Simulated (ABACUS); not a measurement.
The system is CuI (Marshite).

```
I Cu
1.0
     0.00000    3.03150    3.03150
     3.03150    0.00000    3.03150
     3.03150    3.03150    0.00000
I Cu
1 1
Direct
  0.00000 0.00000 0.00000
  0.25000 0.25000 0.25000
```

Base run:

- Program: ABACUS 3.10.1
- Functional: BLYP
- Potentials or basis: unnamed-code NC PBE
- Cutoff: 1252 eV
- Density cutoff: 5007 eV
- Basis: plane waves
- k mesh: 6 × 6 × 6
- Occupations: fermi-dirac, width 0.05 eV
- Spin: no spin polarisation

Its results: band gap on the k mesh 1.15 eV, direct.

Task: The run is repeated on the same cell with these changes: functional from BLYP to PBEsol; potentials or basis from unnamed-code NC PBE to PseudoDojo NC SR 0.5 PBE standard. What comes out?

Result: Band gap on the k mesh 0.96 eV, direct.

Caveats: spin-orbit coupling is left out, which moves the levels of the heavy elements.

A k mesh can miss the band edges.

Not every run made on this cell is shown here.

Wall time of the runs with 2 atoms in the input: BLYP band structure, 11 s; PBEsol band structure, 13 s. They ran on 4 MPI ranks of Intel Xeon Platinum 8488C (Sapphire Rapids). This isn't a like-for-like benchmark. The hosts were shared with other jobs, which can slow a run.
